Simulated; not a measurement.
The following input was run with an electronic-structure code.

```yaml
crystal:
  lattice:
    - [1.901902829, 1.0980641103, 5.8737544137]
    - [-1.901902829, 1.0980641103, 5.8737544137]
    - [0.0, -2.1961282206, 5.8737544137]
  atoms:
    - { symbol: Cd, position: [0.0, 0.0, 0.0] }
    - { symbol: Cl, position: [0.2528243734, 0.2528243734, 0.2528243734] }
    - { symbol: Cl, position: [0.7471756266, 0.7471756266, 0.7471756266] }
basis:
  ecutwfc: 500
kpoints:
  mp_grid: { grid: [9, 9, 9] }
hamiltonian:
  xc: r2scan
scf:
  occupations: { method: gaussian, width: 0.02 }
output:
  forces: true
  stress: true
  eigenvalues: true
relax:
  adjacent_minimum: "off"
  f_tol: 0.01
  max_steps: 30
  cell: { stress_tol: 0.1, fix: [volume] }
```

Run as
```bash
dft run input.yaml --threads 1 --pin off --max-ram 2560MiB --backend cpu --events-out ev --progress --plain --runs-dir out
```

Theory: DFT r2SCAN, scalar-relativistic, plane waves, PAW.

From the run's log, abridged (iterations and final results):

```
SCF iter   1: F=—  HF=-10439.310942 eV  |F-HF|=—  |Δ(HF+E_count)|=         —  Δρ=5.90e-3  dr2=1.45e-2  dr2_τ=2.27e-2  ethr=1.77e-3  ⟨swp⟩=6.2  Hψ=8542  notcnv=0
SCF iter   2: F=—  HF=-10439.326086 eV  |F-HF|=—  |Δ(HF+E_count)|=   1.51e-2  Δρ=3.42e-3  dr2=4.94e-3  dr2_τ=5.58e-4  ethr=4.26e-5  ⟨swp⟩=2.2  Hψ=3405  notcnv=0
SCF iter   3: F=—  HF=-10439.326706 eV  |F-HF|=—  |Δ(HF+E_count)|=   6.20e-4  Δρ=3.57e-4  dr2=9.04e-5  dr2_τ=2.65e-5  ethr=1.45e-5  ⟨swp⟩=2.6  Hψ=3019  notcnv=0
SCF iter   4: F=—  HF=-10439.326719 eV  |F-HF|=—  |Δ(HF+E_count)|=   1.36e-5  Δρ=1.15e-4  dr2=1.01e-5  dr2_τ=5.04e-7  ethr=2.66e-7  ⟨swp⟩=2.5  Hψ=3253  notcnv=0
SCF iter   5: F=—  HF=-10439.326726 eV  |F-HF|=—  |Δ(HF+E_count)|=   6.47e-6  Δρ=3.88e-5  dr2=8.98e-7  dr2_τ=5.83e-8  ethr=2.97e-8  ⟨swp⟩=2.0  Hψ=2645  notcnv=0
SCF iter   6: F=-10439.326726 eV  HF=-10439.326726 eV  |F-HF|=1.12e-7  |Δ(HF+E_count)|=   1.80e-7  Δρ=9.11e-6  dr2=7.98e-8  dr2_τ=5.60e-9  ethr=2.94e-10  ⟨swp⟩=5.1  Hψ=7811  notcnv=0
SCF 1 converged in 6 iterations: F = -10439.326726 eV  dr2 = 7.98e-8
relax step   1: F+E_penalty+E_count = -10439.32672626 eV  Δ(F+E_penalty+E_count) = +0.000e0 eV  max|allowed force component| = 2.273e-1 eV/Å  Δτ_max = 0.0000 Å  P = +2.270 GPa  Ω = 73.601 Å³  fix = [volume]  reactions: volume +2.270 GPa (6 SCF iters, dr2 threshold 1.00e-7 eV, accepted)
Basis set: ecut = 500 eV, 1845 PW (Γ), FFT grids on a1−a3, a2−a3, a3, exchange–correlation on 120×120×192 points (64 copies of the dense FFT grid, shifted against one another)
Initial density: handed on by an earlier stage of this run
Initial wavefunctions: those handed on with the density
SCF iter   1: F=—  HF=-10439.361312 eV  |F-HF|=—  |Δ(HF+E_count)|=         —  Δρ=2.74e-3  dr2=6.26e-3  dr2_τ=8.32e-2  ethr=2.20e-5  ⟨swp⟩=2.0  Hψ=10559  notcnv=0
SCF iter   2: F=—  HF=-10439.330008 eV  |F-HF|=—  |Δ(HF+E_count)|=   3.13e-2  Δρ=1.22e-3  dr2=1.08e-3  dr2_τ=4.94e-5  ethr=1.84e-5  ⟨swp⟩=3.0  Hψ=3464  notcnv=0
SCF iter   3: F=—  HF=-10439.329992 eV  |F-HF|=—  |Δ(HF+E_count)|=   1.56e-5  Δρ=3.32e-4  dr2=8.90e-5  dr2_τ=9.10e-6  ethr=3.18e-6  ⟨swp⟩=2.0  Hψ=2696  notcnv=0
SCF iter   4: F=—  HF=-10439.330005 eV  |F-HF|=—  |Δ(HF+E_count)|=   1.27e-5  Δρ=1.45e-4  dr2=1.83e-5  dr2_τ=5.45e-7  ethr=2.62e-7  ⟨swp⟩=2.1  Hψ=2901  notcnv=0
SCF iter   5: F=—  HF=-10439.330013 eV  |F-HF|=—  |Δ(HF+E_count)|=   8.13e-6  Δρ=3.19e-5  dr2=7.31e-7  dr2_τ=4.57e-8  ethr=5.37e-8  ⟨swp⟩=2.0  Hψ=2890  notcnv=0
SCF iter   6: F=-10439.330014 eV  HF=-10439.330014 eV  |F-HF|=3.65e-9  |Δ(HF+E_count)|=   6.28e-7  Δρ=1.47e-5  dr2=1.17e-7  dr2_τ=6.67e-9  ethr=8.82e-10  ⟨swp⟩=5.0  Hψ=7880  notcnv=0
SCF 2 converged in 6 iterations: F = -10439.330014 eV  dr2 = 1.17e-7
relax step   2: F+E_penalty+E_count = -10439.33001392 eV  Δ(F+E_penalty+E_count) = -3.288e-3 eV  max|allowed force component| = 1.956e-1 eV/Å  Δτ_max = 0.0610 Å  P = +0.369 GPa  Ω = 73.601 Å³  energy of the carried Pulay correction = -2.049e-17 eV  fix = [volume]  reactions: volume +0.369 GPa (6 SCF iters, dr2 threshold 3.00e-7 eV, accepted)
SCF iter   1: F=—  HF=-10439.332740 eV  |F-HF|=—  |Δ(HF+E_count)|=         —  Δρ=1.37e-3  dr2=1.77e-3  dr2_τ=1.40e-2  ethr=5.52e-6  ⟨swp⟩=2.0  Hψ=9865  notcnv=0
SCF iter   2: F=—  HF=-10439.335664 eV  |F-HF|=—  |Δ(HF+E_count)|=   2.92e-3  Δρ=5.29e-4  dr2=1.98e-4  dr2_τ=1.22e-5  ethr=5.19e-6  ⟨swp⟩=2.1  Hψ=3238  notcnv=0
SCF iter   3: F=—  HF=-10439.335660 eV  |F-HF|=—  |Δ(HF+E_count)|=   3.45e-6  Δρ=1.74e-4  dr2=2.44e-5  dr2_τ=5.37e-7  ethr=5.82e-7  ⟨swp⟩=2.0  Hψ=2280  notcnv=0
SCF iter   4: F=—  HF=-10439.335669 eV  |F-HF|=—  |Δ(HF+E_count)|=   8.08e-6  Δρ=3.92e-5  dr2=1.07e-6  dr2_τ=8.24e-8  ethr=7.18e-8  ⟨swp⟩=2.0  Hψ=2890  notcnv=0
SCF iter   5: F=-10439.335669 eV  HF=-10439.335669 eV  |F-HF|=6.75e-8  |Δ(HF+E_count)|=   7.98e-7  Δρ=1.14e-5  dr2=7.62e-8  dr2_τ=6.60e-9  ethr=8.82e-10  ⟨swp⟩=5.2  Hψ=7885  notcnv=0
SCF 3 converged in 5 iterations: F = -10439.335669 eV  dr2 = 7.62e-8
relax step   3: F+E_penalty+E_count = -10439.33566937 eV  Δ(F+E_penalty+E_count) = -5.655e-3 eV  max|allowed force component| = 1.046e-2 eV/Å  Δτ_max = 0.0256 Å  P = +1.086 GPa  Ω = 73.601 Å³  energy of the carried Pulay correction = -1.463e-17 eV  fix = [volume]  reactions: volume +1.086 GPa (5 SCF iters, dr2 threshold 3.00e-7 eV, accepted)
SCF iter   1: F=—  HF=-10439.335597 eV  |F-HF|=—  |Δ(HF+E_count)|=         —  Δρ=2.13e-4  dr2=2.87e-5  dr2_τ=3.10e-4  ethr=9.39e-8  ⟨swp⟩=3.0  Hψ=10543  notcnv=0
SCF iter   2: F=—  HF=-10439.335839 eV  |F-HF|=—  |Δ(HF+E_count)|=   2.42e-4  Δρ=9.82e-5  dr2=5.59e-6  dr2_τ=6.08e-7  ethr=8.43e-8  ⟨swp⟩=2.0  Hψ=3451  notcnv=0
SCF iter   3: F=—  HF=-10439.335839 eV  |F-HF|=—  |Δ(HF+E_count)|=   3.97e-7  Δρ=3.31e-5  dr2=7.31e-7  dr2_τ=4.05e-8  ethr=1.64e-8  ⟨swp⟩=2.4  Hψ=2653  notcnv=0
SCF iter   4: F=—  HF=-10439.335840 eV  |F-HF|=—  |Δ(HF+E_count)|=   5.35e-7  Δρ=7.88e-6  dr2=4.75e-8  dr2_τ=2.08e-9  ethr=2.15e-9  ⟨swp⟩=2.0  Hψ=2868  notcnv=0
SCF iter   5: F=-10439.335840 eV  HF=-10439.335840 eV  |F-HF|=1.42e-9  |Δ(HF+E_count)|=   4.33e-8  Δρ=1.74e-6  dr2=1.62e-9  dr2_τ=1.09e-10  ethr=1.30e-10  ⟨swp⟩=4.0  Hψ=5976  notcnv=0
SCF 4 converged in 5 iterations: F = -10439.335840 eV  dr2 = 1.62e-9
relax step   4: F+E_penalty+E_count = -10439.33584004 eV  Δ(F+E_penalty+E_count) = -1.707e-4 eV  max|allowed force component| = 9.673e-4 eV/Å  Δτ_max = 0.0010 Å  P = +1.095 GPa  Ω = 73.601 Å³  energy of the carried Pulay correction = -8.781e-18 eV  fix = [volume]  reactions: volume +1.095 GPa (5 SCF iters, dr2 threshold 4.42e-8 eV, accepted)
Initial wavefunctions: pseudopotential atomic-orbital guess (no wavefunctions were taken with the density)
SCF iter   1: F=—  HF=-10439.335862 eV  |F-HF|=—  |Δ(HF+E_count)|=         —  Δρ=2.07e-5  dr2=2.66e-8  dr2_τ=4.27e-7  ethr=2.82e-7  ⟨swp⟩=3.0  Hψ=13301  notcnv=0
SCF iter   2: F=—  HF=-10439.335861 eV  |F-HF|=—  |Δ(HF+E_count)|=   8.67e-7  Δρ=1.07e-5  dr2=7.25e-9  dr2_τ=2.43e-8  ethr=7.82e-11  ⟨swp⟩=2.0  Hψ=3234  notcnv=0
SCF iter   3: F=—  HF=-10439.335861 eV  |F-HF|=—  |Δ(HF+E_count)|=   6.50e-8  Δρ=9.26e-7  dr2=3.71e-10  dr2_τ=1.99e-10  ethr=2.13e-11  ⟨swp⟩=2.0  Hψ=3230  notcnv=0
SCF iter   4: F=-10439.335861 eV  HF=-10439.335861 eV  |F-HF|=2.00e-11  |Δ(HF+E_count)|=  2.53e-10  Δρ=3.05e-7  dr2=5.93e-11  dr2_τ=1.06e-11  ethr=1.00e-12  ⟨swp⟩=4.2  Hψ=6313  notcnv=0
SCF 5 converged in 4 iterations: F = -10439.335861 eV  dr2 = 5.93e-11
SCF converged after 4 iterations
Free energy (F): -10439.335861 eV
Harris-Foulkes:  -10439.335861 eV  (|F-HF|=2.00e-11)
Internal energy: -10439.335861 eV  (E = F + TS)
E sigma→0 (E₀):  -10439.335861 eV
Fermi energy:    5.788973 eV
--- Per-component energies (eV) ---
  E_band       = -595.748307
  E_kinetic    = 827.070900
  E_local      = -4981.962241  (includes V_loc(G=0)·N_el)
  E_nonlocal   = 93.529131
  E_hartree    = 2251.731184
  E_xc         = -375.932373
  E_vxc        = -513.731845  (∫ρ·V_xc dr)
  E_paw        = -5441.199976  (= ΣΔE_a)
  E_vpaw       = -555.066277  (= ΣTr[D̂ρ^β])
  E_aug_tail   = 0.000082  (compensation charges beyond the density's cutoff)
  E_vtau       = 30.949434  (kinetic-family band-sum trace: ∫τ·v_τ [+ j·A + Jᵃ·Aᵃ] dr)
  E_ewald      = -2811.734985
  E_core_change = -0.837584  (= ΣΔE_core)
  E_smearing   =  0.000000  (= −TS)
--- Forces (eV/Å), atoms counted from 1 ---
  atom   1  Cd     0.00000000     0.00000000     0.00000000
  atom   2  Cl     0.00000000     0.00000000    -0.00096597
  atom   3  Cl     0.00000000     0.00000000     0.00096597
--- Stress (GPa, compression-positive) ---
        1.123795       0.000000       0.000000
        0.000000       1.123795       0.000000
        0.000000       0.000000       1.038795
  P = ⅓ Tr σ = 1.0955 GPa (10.955 kbar)
--- Band table (eV; the first three rows and the last of 85) ---
  k-point 0: bands = ["-99.1791", "-59.3610", "-59.3610", "-59.3609", "-10.7032", "-9.9352", "-3.0693", "-3.0693", "-2.8914", "-2.6259", "-2.6259", "0.6362", "3.0262", "3.0262", "3.4803", "3.4803", "3.4821", "7.8752", "10.4825", "13.4510", "13.4510"]
  k-point 1: bands = ["-99.1791", "-59.3611", "-59.3610", "-59.3609", "-10.6454", "-9.9410", "-3.0444", "-3.0267", "-2.8556", "-2.6377", "-2.6288", "0.6694", "2.6527", "2.9380", "3.1495", "3.4517", "3.5319", "8.3017", "10.9063", "12.8520", "13.6685"]
  k-point 2: bands = ["-99.1791", "-59.3616", "-59.3611", "-59.3609", "-10.4920", "-9.9568", "-2.9935", "-2.9349", "-2.7514", "-2.6645", "-2.6198", "0.7320", "1.9735", "2.5273", "2.6985", "3.4020", "3.4554", "9.0819", "11.6064", "12.5144", "14.1492"]
  k-point 84: bands = ["-99.1791", "-59.3611", "-59.3610", "-59.3609", "-10.4714", "-10.1480", "-3.0400", "-3.0364", "-2.8032", "-2.6380", "-2.6286", "1.1471", "2.3674", "2.7504", "2.7902", "3.3728", "3.5969", "9.1425", "11.0451", "13.4233", "13.9539"]
--- Relaxed structure (4 steps of the walk, 4 accepted, 1 SCFs on fresh bases) ---
  F+E_penalty+E_count = -10439.33586076 eV   max|allowed force component| = 9.660e-4 eV/Å   (the final SCF, on the basis selected at the relaxed cell)
  cell:  # Å, volume = 73.6009 Å³
    - [1.91404402, 1.10507383, 5.79947372]
    - [-1.91404402, 1.10507383, 5.79947372]
    - [0.0, -2.21014767, 5.79947372]
  atoms:
    - { symbol: Cd, position: [0.0, 0.0, 0.0] }
    - { symbol: Cl, position: [0.25087406, 0.25087406, 0.25087406] }
    - { symbol: Cl, position: [0.74912593, 0.74912593, 0.74912593] }
```

The relaxation met its thresholds.

Time: 40 s on 1 thread of Intel(R) Xeon(R) Platinum 8559C (Emerald Rapids) (shared host), peak memory 0.76 GiB.

The cell holds layers, and r2SCAN describes their binding at middle range but leaves out its long-range dispersion part.